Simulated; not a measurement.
## Relaxing CsCdCl3

Computed with an electronic-structure code, DFT r2SCAN, scalar-relativistic, plane waves, PAW. Run with 500 eV cutoff, 6×6×6 k-mesh, Gaussian smearing of 0.02 eV, no spin polarisation.

What was changed in CsHgBr3: Br → Cl, Hg → Cd on all its sites, cell and atoms relaxed.

Command:

```bash
dft run input.yaml --threads 1 --pin off --max-ram 2560MiB --backend cpu --events-out ev --progress --plain --runs-dir out
```

Input:

```yaml
crystal:
  lattice:
    - [5.3820475097, 0.0, 0.0]
    - [0.0, 5.3820475097, 0.0]
    - [0.0, 0.0, 5.3820475097]
  atoms:
    - { symbol: Cs, position: [0.0, 0.0, 0.0] }
    - { symbol: Cd, position: [0.5, 0.5, 0.5] }
    - { symbol: Cl, position: [0.0, 0.5, 0.5] }
    - { symbol: Cl, position: [0.5, 0.0, 0.5] }
    - { symbol: Cl, position: [0.5, 0.5, 0.0] }
basis:
  ecutwfc: 500
kpoints:
  mp_grid: { grid: [6, 6, 6] }
hamiltonian:
  xc: r2scan
scf:
  occupations: { method: gaussian, width: 0.02 }
output:
  forces: true
  stress: true
  eigenvalues: true
relax:
  adjacent_minimum: "off"
  f_tol: 0.01
  max_steps: 60
  cell: { stress_tol: 0.1 }
```

F is the free energy. Steps run on the plane waves of an earlier cell, but the last one, and at times one on the way, on a freshly chosen basis, so a repeated geometry can differ a little in energy.

Steps:

```tsv
step	F − F(1) (eV)	largest force component (eV/Å)	V (Å³/atom)	P (GPa)
1	0.0000	0.000	31.180	-2.10
2	-0.0696	0.000	29.606	-0.62
3	-0.0751	0.000	28.999	0.10
4	-0.0739	0.000	28.999	0.09
```

Relaxed structure:

```xyz
5
Lattice="5.2535 0.0000 0.0000 0.0000 5.2535 0.0000 0.0000 0.0000 5.2535" Properties=species:S:1:pos:R:3 pbc="T T T"
Cs    0.0000    0.0000    0.0000
Cd    2.6268    2.6268    2.6268
Cl    0.0000    2.6268    2.6268
Cl    2.6268    0.0000    2.6268
Cl    2.6268    2.6268    0.0000
```

Symmetry: Pm-3m, No. 221, cubic system. The conventional cell has a = 5.254 Å, b = 5.254 Å, c = 5.254 Å, α = 90.00°, β = 90.00°, γ = 90.00°. Around Cs (site symmetry m-3m) lie 12 Cl at 3.71 Å. Cd (site symmetry m-3m) is surrounded by 6 Cl at 2.63 Å. Around Cl (site symmetry 4/mmm) lie 2 Cd at 2.63 Å.

The run converged. Time: 44 s on 1 thread of Arm Neoverse V2 (shared host), peak memory 0.72 GiB.